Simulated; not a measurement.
A plane-wave DFT run (scalar-relativistic PAW potentials unless the input names others): input and command.

```yaml
crystal:
  lattice:
    - [3.86401588, 0.0, 0.0]
    - [0.0, 3.86401588, 0.0]
    - [0.0, 0.0, 3.86401588]
  atoms:
    - { symbol: W, position: [0.0, 0.0, 0.0] }
    - { symbol: O, position: [0.0, 0.0, 0.5] }
    - { symbol: O, position: [0.0, 0.5, 0.0] }
    - { symbol: O, position: [0.5, 0.0, 0.0] }
basis:
  ecutwfc: 420
kpoints:
  mp_grid: { grid: [8, 8, 8] }
hamiltonian:
  xc: pbe
  pseudopotentials: { kind: nc }
scf:
  occupations: { method: gaussian, width: 0.02 }
  max_iter: 75
output:
  forces: true
  eigenvalues: true
  stress: true
magnetization:
  spin_polarized: true
  spin_orbit: true
```

```bash
dft run input.yaml --threads 1 --pin off --max-ram 2560MiB --backend cpu --events-out ev --progress --plain --runs-dir out
```

Task: What is wrong with this input?

Result: The program refuses it, because of spin-orbit coupling on scalar files and without noncollinear: true (magnetization: not typed → {"spin_polarized": true, "spin_orbit": true}; hamiltonian.pseudopotentials: not typed → {"kind": "nc"}). Without those keys it is accepted.

Abridged log:
```
Error: 2 input errors — fix all and re-run
  1. inconsistent input (magnetization.spin_orbit, magnetization.noncollinear): true requires noncollinear: true — spin–orbit coupling acts on 2-spinor wavefunctions; set both flags
  2. inconsistent input (magnetization.spin_orbit, hamiltonian.pseudopotentials.kind): true requires a fully-relativistic hamiltonian.pseudopotentials.kind (nc_fr or paw_fr), or kind: all_electron without datasets and paw, which then solves Dirac's equation on LAPW. paw_fr resolves this project's PAW files (source: dft) by j as it reads them
```